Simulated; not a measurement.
A first try at the levels without and with spin-orbit coupling of HfS2, space group P-3m1, using the program through its Python package.

Input file `hfs2.xyz`:
```text
3
Lattice="3.63966418 0.0 0.0 -1.81983209 3.15204164 0.0 0.0 0.0 6.05556247" Properties=species:S:1:pos:R:3 pbc="T T T"
Hf    0.00000000    0.00000000    0.00000000
S     1.81983211    1.05068054    4.62615936
S     0.60000000    0.00000000    0.00000000
```

The cells in order, each with its output:

In [1]:
```python
import dft as az
```

In [2]:
```python
KGRID = (6, 6, 4)
CUTOFF_EV = 510
FILLING = 'fixed'
FUNCTIONAL = 'pbesol'
MAX_ITERATIONS = 85
```

In [3]:
```python
hfs2 = az.Crystal.from_extxyz('hfs2.xyz')
```

In [4]:
```python
calculation = (
    hfs2.calculation()
    .kpoints(*KGRID)  # sampling of the Brillouin zone
    .basis(CUTOFF_EV)  # a bare number is in eV
    .occupations(FILLING)  # no smearing
    .functional(FUNCTIONAL)
    .scf(max_iterations=MAX_ITERATIONS)
    .band_table()
)
for label, variant in (('scalar-relativistic', calculation), ('spin-orbit', calculation.spin(soc=True))):
    report = variant.run().report
    zero = report['band_edges_ev'][0] if report.get('band_edges_ev') else report['fermi_energy_ev']
    near = [round(e - zero, 3) for e in report['eigenvalues_ev'][0] if abs(e - zero) < 4]
    print(label)
    print('  band edges (eV):', [round(e, 3) for e in report.get('band_edges_ev') or []] or 'none reported')
    print('  levels at k =', report['kpoints_frac'][0], 'within 4 eV of the zero:', near)
```
```text
RunWarning: iter 4: σ=0 fill of 19 bands saw a band overlap (occupied 2.6380 eV > unoccupied 2.3315 eV) — on an unconverged iterate often a transient of an unconverged empty band; one that stands at the close is told there (band_overlap_at_count); if the run fails to converge, the spectrum is likely genuinely metallic at σ=0 — use a smearing of finite width or the tetrahedron method (which not every kind of run takes: see the entry of scf.occupations.method in the input reference), with at least one empty band (raise scf.n_extra_bands, or leave it out; where the count is already the smallest k-point's plane-wave count, raise basis.ecutwfc first)
Traceback (most recent call last):
  File "<cell 4>", line 11, in <module>
    report = variant.run().report
             ~~~~~~~~~~~^^
  ...
dft.NonConvergedError: refused after 16 iterations: one_centre_occupation = 2.12e0 (threshold 2.00e0); read on the S atom at site 2 (counted from 0), in its partial waves of l = 0. The loop had accepted its state. The figure is how many electrons the atom's PAW partial-wave expansion lays in one spin orbital inside its sphere. Of a state that the partial waves describe, at an atom whose sphere does not reach far into another's, it is at most what a level can hold: about one, and more with the corrected tetrahedra; the threshold leaves room over one. Most likely the run has filled a ghost state, a level that the dataset's projectors bind and the atom lacks (a dataset that is sound under one functional can have one under another), or spheres, of atoms or of an atom and its images, overlap so deeply that the expansion counts electrons twice. The SCF's residuals do not see that, and the energy, the forces and the levels can be wrong by many eV: no result is given. To try: another dataset for the element (`hamiltonian.pseudopotentials`: `source: dft` if the run read another table, another `kind`, or another file under `paw`); where atoms stand so close that spheres overlap [...]
```

Find the fault and give the corrected session.

The fault: two atoms almost overlap. Mended:

```diff
--- hfs2.xyz
+++ hfs2.xyz
@@ -5 +5 @@
-S     0.60000000    0.00000000    0.00000000
+S    -0.00000002    2.10136110    1.42940311
```

Run as a notebook:

(earlier cells as before)

```python
calculation = (
    hfs2.calculation()
    .kpoints(*KGRID)  # sampling of the Brillouin zone
    .basis(CUTOFF_EV)  # a bare number is in eV
    .occupations(FILLING)  # no smearing
    .functional(FUNCTIONAL)
    .scf(max_iterations=MAX_ITERATIONS)
    .band_table()
)
for label, variant in (('scalar-relativistic', calculation), ('spin-orbit', calculation.spin(soc=True))):
    report = variant.run().report
    zero = report['band_edges_ev'][0] if report.get('band_edges_ev') else report['fermi_energy_ev']
    near = [round(e - zero, 3) for e in report['eigenvalues_ev'][0] if abs(e - zero) < 4]
    print(label)
    print('  band edges (eV):', [round(e, 3) for e in report.get('band_edges_ev') or []] or 'none reported')
    print('  levels at k =', report['kpoints_frac'][0], 'within 4 eV of the zero:', near)
```

    scalar-relativistic
      band edges (eV): [8.319, 9.433]
      levels at k = [0.0, 0.0, 0.0] within 4 eV of the zero: [-2.758, -2.758, -0.034, -0.0, 0.0, 1.962, 1.962, 2.64]
    spin-orbit
      band edges (eV): [8.388, 9.437]
      levels at k = [0.0, 0.0, 0.0] within 4 eV of the zero: [-2.845, -2.845, -2.808, -2.808, -0.204, -0.204, -0.049, -0.049, 0.0, 0.0, 1.86, 1.86, 1.905, 1.905, 2.624, 2.624]

Notes:
- The computed bands are complete only to about 4.8 eV above the Fermi level.
- This cell is a computed structure, which may not be the phase found in nature.
- Levels are Kohn-Sham eigenvalues on this mesh.
- With spin-orbit coupling each level holds one electron and, with inversion or at time-reversal points, comes in pairs; a window in energy can cut a split set.
- The whole script took 15 s on 1 thread of Arm Neoverse V2 (shared host), peak memory 0.64 GiB.
